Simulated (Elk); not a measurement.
# CoH (Fm-3m): Kerr rotation and ellipticity

```xyz
2
Lattice="0.0000 1.8430 1.8430 1.8430 0.0000 1.8430 1.8430 1.8430 0.0000" Properties=species:S:1:pos:R:3 pbc="T T T"
Co    0.0000    0.0000    0.0000
H     1.8430    1.8430    1.8430
```

The geometry is a structure from the Materials Project, held fixed and not relaxed.

Settings: LDA, 13×13×13 k mesh, Fermi–Dirac smearing of 0.05 eV. Elk is version 11.2.3 with local patches, all-electron APW+lo. Site moments are integrated in spheres about the atoms. Seed fields start moments on Co1↑.

Spin–orbit coupling is on, with moments along z. The ground state is converged again, to looser thresholds, on a 20×20×20 mesh, where the moments are read and the optical conductivity of independent particles is summed with a Lorentzian width of 0.3 eV and a Drude term of the same width. θ + iε = −σxy/(σxx √(1 + 4πiσxx/ω)) for light along z, polarised along x, and the spin magnetisation along +z, which has the majority spins' angular momentum along −z.

Site moments (μB): Co1 1.15, H2 -0.01. Cell moment 1.11 μB. Orbital moments in the spheres (μB, signed like the spin moments): Co1 +0.037, H2 0.000.

Problem. Where is the Kerr rotation largest under 7 eV, and what does the spectrum look like?

Solution. -0.35° at 2.2 eV.
```json
{"ħω (eV)": "0.40", "rotation θ (°)": "+0.012", "ellipticity ε (°)": "+0.045", "Re σxx (10¹⁵ s⁻¹)": "7.58", "ω Im σxy (10³⁰ s⁻²)": "0.000"}
{"ħω (eV)": "0.60", "rotation θ (°)": "+0.017", "ellipticity ε (°)": "+0.100", "Re σxx (10¹⁵ s⁻¹)": "5.51", "ω Im σxy (10³⁰ s⁻²)": "+0.016"}
{"ħω (eV)": "0.80", "rotation θ (°)": "-0.025", "ellipticity ε (°)": "+0.174", "Re σxx (10¹⁵ s⁻¹)": "4.80", "ω Im σxy (10³⁰ s⁻²)": "+0.058"}
{"ħω (eV)": "1.00", "rotation θ (°)": "-0.120", "ellipticity ε (°)": "+0.196", "Re σxx (10¹⁵ s⁻¹)": "4.69", "ω Im σxy (10³⁰ s⁻²)": "+0.132"}
{"ħω (eV)": "1.20", "rotation θ (°)": "-0.170", "ellipticity ε (°)": "+0.158", "Re σxx (10¹⁵ s⁻¹)": "4.55", "ω Im σxy (10³⁰ s⁻²)": "+0.183"}
{"ħω (eV)": "1.40", "rotation θ (°)": "-0.195", "ellipticity ε (°)": "+0.151", "Re σxx (10¹⁵ s⁻¹)": "4.19", "ω Im σxy (10³⁰ s⁻²)": "+0.200"}
{"ħω (eV)": "1.60", "rotation θ (°)": "-0.237", "ellipticity ε (°)": "+0.137", "Re σxx (10¹⁵ s⁻¹)": "3.92", "ω Im σxy (10³⁰ s⁻²)": "+0.218"}
{"ħω (eV)": "1.80", "rotation θ (°)": "-0.283", "ellipticity ε (°)": "+0.124", "Re σxx (10¹⁵ s⁻¹)": "3.85", "ω Im σxy (10³⁰ s⁻²)": "+0.239"}
{"ħω (eV)": "2.00", "rotation θ (°)": "-0.338", "ellipticity ε (°)": "+0.071", "Re σxx (10¹⁵ s⁻¹)": "3.98", "ω Im σxy (10³⁰ s⁻²)": "+0.295"}
{"ħω (eV)": "2.20", "rotation θ (°)": "-0.353", "ellipticity ε (°)": "-0.002", "Re σxx (10¹⁵ s⁻¹)": "4.29", "ω Im σxy (10³⁰ s⁻²)": "+0.367"}
{"ħω (eV)": "2.39", "rotation θ (°)": "-0.341", "ellipticity ε (°)": "-0.061", "Re σxx (10¹⁵ s⁻¹)": "4.46", "ω Im σxy (10³⁰ s⁻²)": "+0.428"}
{"ħω (eV)": "2.59", "rotation θ (°)": "-0.321", "ellipticity ε (°)": "-0.112", "Re σxx (10¹⁵ s⁻¹)": "4.21", "ω Im σxy (10³⁰ s⁻²)": "+0.412"}
{"ħω (eV)": "2.79", "rotation θ (°)": "-0.281", "ellipticity ε (°)": "-0.149", "Re σxx (10¹⁵ s⁻¹)": "3.85", "ω Im σxy (10³⁰ s⁻²)": "+0.336"}
{"ħω (eV)": "2.99", "rotation θ (°)": "-0.244", "ellipticity ε (°)": "-0.160", "Re σxx (10¹⁵ s⁻¹)": "3.52", "ω Im σxy (10³⁰ s⁻²)": "+0.264"}
{"ħω (eV)": "3.19", "rotation θ (°)": "-0.218", "ellipticity ε (°)": "-0.165", "Re σxx (10¹⁵ s⁻¹)": "3.28", "ω Im σxy (10³⁰ s⁻²)": "+0.219"}
{"ħω (eV)": "3.39", "rotation θ (°)": "-0.204", "ellipticity ε (°)": "-0.155", "Re σxx (10¹⁵ s⁻¹)": "3.12", "ω Im σxy (10³⁰ s⁻²)": "+0.198"}
{"ħω (eV)": "3.59", "rotation θ (°)": "-0.217", "ellipticity ε (°)": "-0.169", "Re σxx (10¹⁵ s⁻¹)": "2.93", "ω Im σxy (10³⁰ s⁻²)": "+0.196"}
{"ħω (eV)": "3.79", "rotation θ (°)": "-0.201", "ellipticity ε (°)": "-0.206", "Re σxx (10¹⁵ s⁻¹)": "2.68", "ω Im σxy (10³⁰ s⁻²)": "+0.165"}
{"ħω (eV)": "3.99", "rotation θ (°)": "-0.174", "ellipticity ε (°)": "-0.227", "Re σxx (10¹⁵ s⁻¹)": "2.49", "ω Im σxy (10³⁰ s⁻²)": "+0.139"}
{"ħω (eV)": "4.19", "rotation θ (°)": "-0.130", "ellipticity ε (°)": "-0.255", "Re σxx (10¹⁵ s⁻¹)": "2.39", "ω Im σxy (10³⁰ s⁻²)": "+0.123"}
{"ħω (eV)": "4.39", "rotation θ (°)": "-0.060", "ellipticity ε (°)": "-0.231", "Re σxx (10¹⁵ s⁻¹)": "2.45", "ω Im σxy (10³⁰ s⁻²)": "+0.100"}
{"ħω (eV)": "4.59", "rotation θ (°)": "-0.060", "ellipticity ε (°)": "-0.175", "Re σxx (10¹⁵ s⁻¹)": "2.56", "ω Im σxy (10³⁰ s⁻²)": "+0.100"}
{"ħω (eV)": "4.79", "rotation θ (°)": "-0.081", "ellipticity ε (°)": "-0.177", "Re σxx (10¹⁵ s⁻¹)": "2.63", "ω Im σxy (10³⁰ s⁻²)": "+0.125"}
{"ħω (eV)": "4.99", "rotation θ (°)": "-0.067", "ellipticity ε (°)": "-0.193", "Re σxx (10¹⁵ s⁻¹)": "2.69", "ω Im σxy (10³⁰ s⁻²)": "+0.138"}
{"ħω (eV)": "5.19", "rotation θ (°)": "-0.036", "ellipticity ε (°)": "-0.180", "Re σxx (10¹⁵ s⁻¹)": "2.78", "ω Im σxy (10³⁰ s⁻²)": "+0.129"}
{"ħω (eV)": "5.39", "rotation θ (°)": "-0.048", "ellipticity ε (°)": "-0.150", "Re σxx (10¹⁵ s⁻¹)": "2.88", "ω Im σxy (10³⁰ s⁻²)": "+0.128"}
{"ħω (eV)": "5.59", "rotation θ (°)": "-0.069", "ellipticity ε (°)": "-0.179", "Re σxx (10¹⁵ s⁻¹)": "2.85", "ω Im σxy (10³⁰ s⁻²)": "+0.161"}
{"ħω (eV)": "5.79", "rotation θ (°)": "-0.015", "ellipticity ε (°)": "-0.204", "Re σxx (10¹⁵ s⁻¹)": "2.79", "ω Im σxy (10³⁰ s⁻²)": "+0.156"}
{"ħω (eV)": "5.99", "rotation θ (°)": "+0.014", "ellipticity ε (°)": "-0.154", "Re σxx (10¹⁵ s⁻¹)": "2.83", "ω Im σxy (10³⁰ s⁻²)": "+0.120"}
{"ħω (eV)": "6.19", "rotation θ (°)": "-0.005", "ellipticity ε (°)": "-0.132", "Re σxx (10¹⁵ s⁻¹)": "2.85", "ω Im σxy (10³⁰ s⁻²)": "+0.120"}
{"ħω (eV)": "6.39", "rotation θ (°)": "-0.010", "ellipticity ε (°)": "-0.120", "Re σxx (10¹⁵ s⁻¹)": "2.91", "ω Im σxy (10³⁰ s⁻²)": "+0.125"}
{"ħω (eV)": "6.59", "rotation θ (°)": "-0.044", "ellipticity ε (°)": "-0.113", "Re σxx (10¹⁵ s⁻¹)": "3.11", "ω Im σxy (10³⁰ s⁻²)": "+0.147"}
{"ħω (eV)": "6.78", "rotation θ (°)": "-0.063", "ellipticity ε (°)": "-0.161", "Re σxx (10¹⁵ s⁻¹)": "3.47", "ω Im σxy (10³⁰ s⁻²)": "+0.252"}
{"ħω (eV)": "6.98", "rotation θ (°)": "-0.021", "ellipticity ε (°)": "-0.198", "Re σxx (10¹⁵ s⁻¹)": "3.91", "ω Im σxy (10³⁰ s⁻²)": "+0.355"}
```

Elk makes no search for lower states. An unnamed-code run of the same cell ends with similar spin moments, but no second code checked the orbital moments or the optical spectrum, which moves with the basis, the empty states and the mesh. The magnetic state is the one that this cell and start allow. It needn't be the compound's measured order, which may need a larger cell or be absent.

Timing: the Elk run behind this (2 atoms in its input, 3 SCF iterations) needed 6.9 min of wall time on 2 threads of Arm Neoverse V1. The command was `OMP_NUM_THREADS=2 elk`. The host was shared, so the time is rough.
